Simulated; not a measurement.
# CsH: the effect of functional

CsH:

```
CELL_PARAMETERS angstrom
0.00000 3.25053 3.25053
3.25053 0.00000 3.25053
3.25053 3.25053 0.00000
ATOMIC_POSITIONS crystal
Cs 0.00000 0.00000 0.00000
H 0.50000 0.50000 0.50000
```

The cell isn't the ideal one: volume scaled by 1.06.

Alike in all runs:

- Program: an electronic-structure code
- Task: single point
- Potentials or basis: built-in PAW
- k mesh: 7 × 7 × 7
- Occupations: fermi-dirac, width 0.05 eV
- Spin: no spin polarisation

```csv
functional,cutoff,gap on the mesh (eV),pressure (GPa)
LDA,420 eV (not typed: the program's choice for these potentials),?,?
PBEsol,420 eV (not typed: the program's choice for these potentials),2.46,-0.9
r2SCAN,500 eV (not typed: the program's choice for these potentials),2.96,-0.5
```

What does the run with functional LDA give?

gap on the mesh 2.29 eV; pressure -1.6 GPa.

Caveats: odd divisions of the mesh miss points on the zone boundary, where band edges often lie, so the gap on the mesh can be too wide; spin-orbit coupling is left out, which moves the levels of the heavy elements; the PAW data sets come from PBE, with cores solved anew for the run's functional, which leaves a small shift of forces and pressure.

A k mesh can miss the band edges.

Runs at the PBE level aren't shown here.

Wall-clock times with 2 atoms in the input: LDA single point, 0.75 s; PBEsol single point, 0.81 s; r2SCAN single point, 1.9 s. They ran on 2 threads of Arm Neoverse V2. Launch command: `dft run input.yaml --threads 2 --pin off --max-ram 5632MiB --backend cpu --events-out ev --progress --plain --runs-dir out`. This isn't a like-for-like benchmark. The hosts were shared, and the program was a development build.
